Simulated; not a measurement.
**Relaxing BiSe**

Theory: DFT PBE, scalar-relativistic, plane waves, PAW.

The start is a database structure of BiSe, space group P-3m1 (No. 164).

Input of the last, converged step (default PAW datasets):

```yaml
crystal:
  lattice:
    - [4.2275529436, 0.0, 0.0]
    - [-2.1137764718, 3.661168245, 0.0]
    - [0.0, 0.0, 24.14733097]
  atoms:
    - { symbol: Bi, position: [0.66666667, 0.33333333, 0.4635894] }
    - { symbol: Bi, position: [0.33333333, 0.66666667, 0.5364106] }
    - { symbol: Bi, position: [0.66666667, 0.33333333, 0.71494167] }
    - { symbol: Bi, position: [0.33333333, 0.66666667, 0.28505833] }
    - { symbol: Bi, position: [0.0, 0.0, 0.87241365] }
    - { symbol: Bi, position: [0.0, 0.0, 0.12758635] }
    - { symbol: Se, position: [0.0, 0.0, 0.65121354] }
    - { symbol: Se, position: [0.0, 0.0, 0.34878646] }
    - { symbol: Se, position: [0.66666667, 0.33333333, 0.20733152] }
    - { symbol: Se, position: [0.33333333, 0.66666667, 0.79266848] }
    - { symbol: Se, position: [0.66666667, 0.33333333, 0.93465673] }
    - { symbol: Se, position: [0.33333333, 0.66666667, 0.06534327] }
basis:
  ecutwfc: 420
kpoints:
  mp_grid: { grid: [12, 12, 2] }
hamiltonian:
  xc: pbe
scf:
  occupations: { method: gaussian, width: 0.1 }
output:
  forces: true
  stress: true
  eigenvalues: true
relax:
  adjacent_minimum: "off"
  f_tol: 0.01
  max_steps: 80
  cell: { stress_tol: 0.05 }
```

Launched as:

```bash
dft run input.yaml --threads 4 --pin off --max-ram 10240MiB --backend cpu --events-out ev --progress --plain --runs-dir out
```

The run took 4.7 min on 4 threads of Intel(R) Xeon(R) Platinum 8488C (Sapphire Rapids), with other jobs on the host, peak memory 1.9 GiB.

The program printed at the end:

```
SCF converged after 10 iterations
Free energy (F): -107197.624718 eV
Harris-Foulkes:  -107197.624718 eV  (|F-HF|=3.51e-9)
Internal energy: -107197.620221 eV  (E = F + TS)
E sigma→0 (E₀):  -107197.622470 eV
Entropy (-TS):   -0.004498 eV (-0.375 meV/atom)
Fermi energy:    8.531622 eV
--- Per-component energies (eV) ---
  E_band       = -3085.921490
  E_kinetic    = 2513.332404
  E_local      = -25995.250995  (includes V_loc(G=0)·N_el)
  E_nonlocal   = -207.837415
  E_hartree    = 11229.611419
  E_xc         = -1532.611783
  E_vxc        = -1452.856661  (∫ρ·V_xc dr)
  E_paw        = -75445.055098  (= ΣΔE_a)
  E_vpaw       = -402.525779  (= ΣTr[D̂ρ^β])
  E_aug_tail   = -0.006077  (compensation charges beyond the density's cutoff)
  E_ewald      = -17759.802675
  E_smearing   = -0.004498  (= −TS)
  E_closure    = 0.000000  (closes the sum)
  Σ components = -107197.624718   (vs F -107197.624718, Δ=0.00e0)
--- Forces (eV/Å), atoms counted from 1 ---
  atom   1  Bi     0.00000000     0.00000000    -0.00019248
  atom   2  Bi     0.00000000     0.00000000     0.00019248
  atom   3  Bi     0.00000000     0.00000000     0.00082910
  atom   4  Bi     0.00000000     0.00000000    -0.00082910
  atom   5  Bi     0.00000000     0.00000000    -0.00093617
  atom   6  Bi     0.00000000     0.00000000     0.00093617
  atom   7  Se     0.00000000     0.00000000     0.00116025
  atom   8  Se     0.00000000     0.00000000    -0.00116025
  atom   9  Se     0.00000000     0.00000000     0.00072246
  atom  10  Se     0.00000000     0.00000000    -0.00072246
  atom  11  Se     0.00000000     0.00000000     0.00038954
  atom  12  Se     0.00000000     0.00000000    -0.00038954
  max |Σ_I F_I| component: 1.21e-17 eV/Å
--- Stress (GPa, compression-positive) ---
        0.004323       0.000000       0.000000
        0.000000       0.004323       0.000000
        0.000000       0.000000       0.013269
  P = ⅓ Tr σ = 0.0073 GPa (0.073 kbar)
--- Relaxed structure (7 steps of the walk, 7 accepted, 1 SCFs on fresh bases) ---
  F+E_penalty+E_count = -107197.62471836 eV   max|allowed force component| = 1.160e-3 eV/Å   (the final SCF, on the basis selected at the relaxed cell)
  cell:  # Å, volume = 382.8334 Å³
    - [4.257895, 0.000000, 0.000000]
    - [-2.128947, 3.687445, 0.000000]
    - [0.000000, 0.000000, 24.383126]
  atoms:
    - { symbol: Bi, position: [0.666667, 0.333333, 0.463195] }
    - { symbol: Bi, position: [0.333333, 0.666667, 0.536805] }
    - { symbol: Bi, position: [0.666667, 0.333333, 0.712359] }
    - { symbol: Bi, position: [0.333333, 0.666667, 0.287641] }
    - { symbol: Bi, position: [0.000000, 0.000000, 0.868690] }
    - { symbol: Bi, position: [0.000000, 0.000000, 0.131310] }
    - { symbol: Se, position: [0.000000, 0.000000, 0.648332] }
    - { symbol: Se, position: [0.000000, 0.000000, 0.351668] }
    - { symbol: Se, position: [0.666667, 0.333333, 0.210663] }
    - { symbol: Se, position: [0.333333, 0.666667, 0.789337] }
    - { symbol: Se, position: [0.666667, 0.333333, 0.930771] }
    - { symbol: Se, position: [0.333333, 0.666667, 0.069229] }
```

Total energies depend on the potentials used, so only differences within one code and one set of settings carry meaning.

The result has space group P-3m1 (No. 164). Around Bi on Wyckoff site d (2 atoms of the primitive cell) lie 3 Bi at 3.04 Å; Bi on Wyckoff site d (2 atoms of the primitive cell) has 3 Se at 2.91 Å and 3 Se at 3.09 Å; Bi on Wyckoff site c (2 atoms of the primitive cell) is coordinated by 3 Se at 2.89 Å and 3 Se at 3.13 Å; Se on Wyckoff site c (2 atoms of the primitive cell) has 3 Bi at 2.91 Å.

Against the elements it lies at -0.32 eV/atom. Energies over the elements count from the elements' standard structures at the same level, with no empirical corrections.

For metals, differences of a few meV/atom aren't resolved. No dispersion correction is applied, so the spacing between layers, chains or molecules is poorly fixed, and with it the volume and density. Spin–orbit coupling is left out.

Symmetry constrained the relaxation, so the result can be a saddle point.